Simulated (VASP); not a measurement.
# CsH (Fm-3m) in VASP: single point with PBE

Aim: the single point of CsH with PBE.

Everything below comes from runs of VASP 6.6.1. Logs are shortened: lines on timing, memory, paths and dates and some standing lists are left out, and cuts for length are marked.

**1. The structure**

The structure is cubic, space group Fm-3m (No. 225). Conventional cell: a = 6.376 Å, b = 6.376 Å, c = 6.376 Å, α = 90.00°, β = 90.00°, γ = 90.00°. Cs (site symmetry m-3m) has 6 H at 3.19 Å as nearest neighbours. H (site symmetry m-3m) is surrounded by 6 Cs at 3.19 Å.

**2. Single point, PBE**

The input, INCAR:

```
SYSTEM = CsH
PREC = Accurate
ENCUT = 520
EDIFF = 1E-6
ISMEAR = -1
SIGMA = 0.02
LREAL = .False.
LASPH = .True.
NELM = 100
ALGO = Normal
ISIF = 2
LWAVE = .False.
LCHARG = .False.
GGA = PE
NBANDS = 12
```

The input, KPOINTS:

```
Automatic mesh
0
Gamma
  8 8 8
  0 0 0
```

The input, POSCAR:

```
CsH
1.0
    0.0000000000      3.1880000000      3.1880000000
    3.1880000000      0.0000000000      3.1880000000
    3.1880000000      3.1880000000      0.0000000000
Cs H
1 1
Direct
    0.0000000000      0.0000000000      0.0000000000
    0.5000000000      0.5000000000      0.5000000000
```

Potentials or basis: VASP PAW PBE potentials, release 64 (Cs_sv, H).

On the command line:

```bash
> cat potpaw_PBE.64/Cs_sv/POTCAR potpaw_PBE.64/H/POTCAR > POTCAR
> mpirun -np 1 vasp_std > vasp.out
```

OUTCAR:

```text
SYSTEM = CsH
   PREC = Accurate
   ENCUT = 520
   EDIFF = 1E-6
   ISMEAR = -1
   LREAL = .False.
   LASPH = .True.
   NELM = 100
   ISIF = 2
   GGA = PE

 ion  position               nearest neighbor table
   1  0.000  0.000  0.000-
   2  0.500  0.500  0.500-

  LATTYP: Found a face centered cubic cell.
 ALAT       =     6.3760000000

  Lattice vectors:

 A1 = (   0.0000000000,   3.1880000000,   3.1880000000)
 A2 = (   3.1880000000,   0.0000000000,   3.1880000000)
 A3 = (   3.1880000000,   3.1880000000,   0.0000000000)

Analysis of symmetry for initial positions (statically):
=====================================================================
 Subroutine PRICEL returns:
 Original cell was already a primitive cell.

 Routine SETGRP: Setting up the symmetry group for a
 face centered cubic supercell.

 Subroutine GETGRP returns: Found 48 space group operations
 (whereof 48 operations were pure point group operations)
 out of a pool of 48 trial point group operations.

The static configuration has the point symmetry O_h .

Analysis of symmetry for dynamics (positions and initial velocities):
=====================================================================
 Subroutine PRICEL returns:
 Original cell was already a primitive cell.

 Routine SETGRP: Setting up the symmetry group for a
 face centered cubic supercell.

 Subroutine GETGRP returns: Found 48 space group operations
 (whereof 48 operations were pure point group operations)
 out of a pool of 48 trial point group operations.

The dynamic configuration has the point symmetry O_h .

 Subroutine INISYM returns: Found 48 space group operations
 (whereof 48 operations are pure point group operations),
 and found     1 'primitive' translations

----------------------------------------------------------------------------------------

                                     Primitive cell

  volume of cell :      64.8015

  direct lattice vectors                    reciprocal lattice vectors
     0.000000000  3.188000000  3.188000000    -0.156838143  0.156838143  0.156838143
     3.188000000  0.000000000  3.188000000     0.156838143 -0.156838143  0.156838143
     3.188000000  3.188000000  0.000000000     0.156838143  0.156838143 -0.156838143

  length of vectors
     4.508512837  4.508512837  4.508512837     0.271651632  0.271651632  0.271651632

  position of ions in fractional coordinates (direct lattice)
     0.000000000  0.000000000  0.000000000
     0.500000000  0.500000000  0.500000000

  ion indices of the primitive-cell ions
   primitive index   ion index
                 1           1
                 2           2

----------------------------------------------------------------------------------------

 KPOINTS: Automatic mesh

Automatic generation of k-mesh.
 Grid dimensions read from file:
 generate k-points for:    8    8    8

 Generating k-lattice:

  Cartesian coordinates                     Fractional coordinates (reciprocal lattice)
    -0.019604768  0.019604768  0.019604768     0.125000000  0.000000000  0.000000000
     0.019604768 -0.019604768  0.019604768     0.000000000  0.125000000  0.000000000
     0.019604768  0.019604768 -0.019604768     0.000000000  0.000000000  0.125000000

  Length of vectors
     0.033956454  0.033956454  0.033956454

  Shift w.r.t. Gamma in fractional coordinates (k-lattice)
     0.000000000  0.000000000  0.000000000

 Subroutine IBZKPT returns following result:
 ===========================================

 Found     29 irreducible k-points:

 Following reciprocal coordinates:
            Coordinates               Weight
  0.000000  0.000000  0.000000      1.000000
  0.125000  0.000000  0.000000      8.000000
  0.250000  0.000000  0.000000      8.000000
  0.375000  0.000000  0.000000      8.000000
  0.500000  0.000000  0.000000      4.000000
  0.125000  0.125000  0.000000      6.000000
[... 16 lines left out ...]
  0.500000  0.250000  0.125000     48.000000
 -0.375000  0.250000  0.125000     24.000000
 [... further k-points ...]
   k-points           NKPTS =     29   k-points in BZ     NKDIM =     29   number of bands    NBANDS=     12
   number of dos      NEDOS =    301   number of ions     NIONS =      2
   total plane-waves  NPLWV =  46656
   dimension x,y,z NGX =    36 NGY =   36 NGZ =   36
   dimension x,y,z NGXF=    72 NGYF=   72 NGZF=   72
   ions per type =               1   1
   NGX,Y,Z   is equivalent  to a cutoff of  13.27, 13.27, 13.27 a.u.
   NGXF,Y,Z  is equivalent  to a cutoff of  26.55, 26.55, 26.55 a.u.
 SYSTEM =  CsH
   PREC   = accura    normal or accurate (medium, high low for compatibility)
   ISTART =      0    job   : 0-new  1-cont  2-samecut
   ICHARG =      2    charge: 1-file 2-atom 10-const
   ISPIN  =      1    spin polarized calculation?
   LNONCOLLINEAR =      F non collinear calculations
   LSORBIT =      F    spin-orbit coupling
   LASPH  =      T    aspherical Exc in radial PAW
   ENCUT  =  520.0 eV  38.22 Ry    6.18 a.u.   8.38  8.38  8.38*2*pi/ulx,y,z
   NELM   =    100;   NELMIN=  2; NELMDL= -5     # of ELM steps
   EDIFF  = 0.1E-05   stopping-criterion for ELM
   LREAL  =      F    real-space projection
   EDIFFG = 0.1E-04   stopping-criterion for IOM
   NSW    =      0    number of steps for IOM
   IBRION =     -1    ionic relax: 0-MD 1-quasi-New 2-CG
   NFREE  =      0    steps in history (QN), initial steepest desc. (CG)
   ISIF   =      2    stress and relaxation
   ISYM   =      2    0-nonsym 1-usesym 2-fastsym
   POTIM  = 0.5000    time-step for ionic-motion
   TEBEG  =    0.0;   TEEND  =   0.0 temperature during run
   PSTRESS=    0.0 pullay stress
   NELECT =      10.0000    total number of electrons
   NUPDOWN=      -1.0000    fix difference up-down
   EMIN   =  10.00;   EMAX   =-10.00  energy-range for DOS
   EFERMI =   0.00;   METHOD = LEGACY
   ISMEAR =    -1;   SIGMA  =   0.02  broadening in eV -4-tet -1-fermi 0-gaus
   EFERMI_NEDOS =   21; number of points for ismear=-14 and -15
   IALGO  =     38    algorithm
   IMIX   =      4    mixing-type and parameters
     AMIX     =   0.40;   BMIX     =  1.00
     AMIX_MAG =   1.60;   BMIX_MAG =  1.00
  volume/ion in A,a.u.               =      32.40       218.65
  Fermi-wavevector in a.u.,A,eV,Ry     =   0.878105  1.659378 10.491026  0.771069
  Thomas-Fermi vector in A             =   1.998146
   LORBIT       =      0    0 simple, 1 ext, 2 COOP (PROOUT), +10 PAW based schemes
   GGA     = PE    functional components
   LHFCALC =     F    Hartree Fock is set to
   AEXX    =    0.0000 exact exchange contribution
   IVDW    =     0    specifies the selected vdW correction
   LEPSILON=     F    determine dielectric tensor
   LRPA    =     F    only Hartree local field effects (RPA)
 non-spin polarized calculation
  energy-cutoff  :      520.00
  volume of cell :       64.80
 maximum number of plane-waves:      1807
 NGX is ok and might be reduce to    36
   NGX = 17   NGY = 17   NGZ = 17

 number of electron      10.0000000 magnetization

 number of electron       9.9999999 magnetization

 Free energy of the ion-electron system (eV)
  ---------------------------------------------------
  ext. energy  EPLUGINS =         0.00000000
  ---------------------------------------------------
  free energy    TOTEN  =        -4.54961220 eV

  energy without entropy =       -4.54961220  energy(sigma->0) =       -4.54961220

 E-fermi :   0.5464     XC(G=0):  -7.2099

 val. band max:        0.1086780406   @ k =   0.5000   0.0000   0.0000
 cond. band min:       2.4220519521   @ k =   0.5000   0.0000   0.0000
 fundamental gap:      2.3133739115
 Fermi energy:         0.5463797026

 k-point     1 :       0.0000    0.0000    0.0000
  band No.  band energies     occupation
      1     -21.3247      2.00000
      2      -7.7878      2.00000
      3      -7.7878      2.00000
      4      -7.7878      2.00000
      5      -1.5928      2.00000
      6       5.3354      0.00000
      7       5.3354      0.00000
      8       5.3354      0.00000
      9       5.9898      0.00000
     10       7.0877      0.00000
     11       7.0877      0.00000
     12       9.1379      0.00000

 k-point     2 :       0.1250    0.0000    0.0000
  band No.  band energies     occupation
      1     -21.3135      2.00000
      2      -7.9262      2.00000
      3      -7.8016      2.00000
      4      -7.8016      2.00000
      5      -1.3583      2.00000
      6       4.8436      0.00000
      7       5.4489      0.00000
      8       5.4489      0.00000
      9       5.8411      0.00000
     10       6.7759      0.00000
     11       6.7759      0.00000
     12       9.7796      0.00000

 k-point     3 :       0.2500    0.0000    0.0000
  band No.  band energies     occupation
      1     -21.2865      2.00000
      2      -8.2321      2.00000
      3      -7.8344      2.00000
      4      -7.8344      2.00000
      5      -0.7949      2.00000
      6       3.7632      0.00000
      7       5.3740      0.00000
      8       5.3740      0.00000
      9       6.0725      0.00000
     10       6.8590      0.00000
     11       6.8590      0.00000
     12      11.1999      0.00000
[... 286 lines left out ...]
 k-point    23 :       0.5000    0.2500    0.1250
  band No.  band energies     occupation
      1     -21.2445      2.00000
      2      -8.4312      2.00000
      3      -8.0631      2.00000
      4      -7.9242      2.00000
      5      -0.3804      2.00000
      6       3.4296      0.00000
      7       4.4030      0.00000
      8       5.6167      0.00000
      9       6.9628      0.00000
     10       7.8947      0.00000
     11       8.9059      0.00000
     12      10.0379      0.00000

 k-point    24 :      -0.3750    0.2500    0.1250
  band No.  band energies     occupation
      1     -21.2353      2.00000
      2      -8.4897      2.00000
      3      -8.0884      2.00000
      4      -7.9484      2.00000
      5      -0.2801      2.00000
      6       3.2030      0.00000
      7       4.6586      0.00000
      8       5.5154      0.00000
      9       7.5531      0.00000
     10       7.7514      0.00000
     11       9.2009      0.00000
     12       9.4621      0.00000

 [... further k-points ...]
[... 5 lines left out ...]
  --------------------------------------------------------------------------------------
  -------------------------------------------------------------------------------------
  Total        0.1130889      0.1130889      0.1130889     -0.0000000      0.0000000      0.0000000
  in kB        2.7960548      2.7960548      2.7960548     -0.0000000      0.0000000      0.0000000
  external PRESSURE =       2.7960548 kB  Pullay stress =       0.0000000 kB

 VOLUME and BASIS-vectors are now :
 -----------------------------------------------------------------------------
  energy-cutoff  :      520.00
  volume of cell :       64.80
      direct lattice vectors                 reciprocal lattice vectors
     0.000000000  3.188000000  3.188000000    -0.156838143  0.156838143  0.156838143
     3.188000000  0.000000000  3.188000000     0.156838143 -0.156838143  0.156838143
     3.188000000  3.188000000  0.000000000     0.156838143  0.156838143 -0.156838143

 POSITION                                       TOTAL-FORCE (eV/Angst)
 -----------------------------------------------------------------------------------
      0.00000      0.00000      0.00000         0.000000      0.000000     -0.000000
      3.18800      3.18800      3.18800         0.000000      0.000000      0.000000
 -----------------------------------------------------------------------------------
    total drift:                               -0.000000      0.000000      0.000000

  FREE ENERGIE OF THE ION-ELECTRON SYSTEM (eV)
  ---------------------------------------------------
  free  energy   TOTEN  =        -4.5496122024 eV

  energy  without entropy=       -4.5496122024  energy(sigma->0) =       -4.54961220
```

Run time: 15 s. Hardware: 1 thread of AMD EPYC 9R45 (Zen 5), shared host; peak memory 0.17 GiB.

What came out:

```yaml
Free_energy: -4.5496 eV
Pressure: 0.3 GPa
Band_gap_on_the_k_mesh: 2.31 eV, direct
```

Caveat: spin-orbit coupling is left out, which moves the levels of the heavy elements.
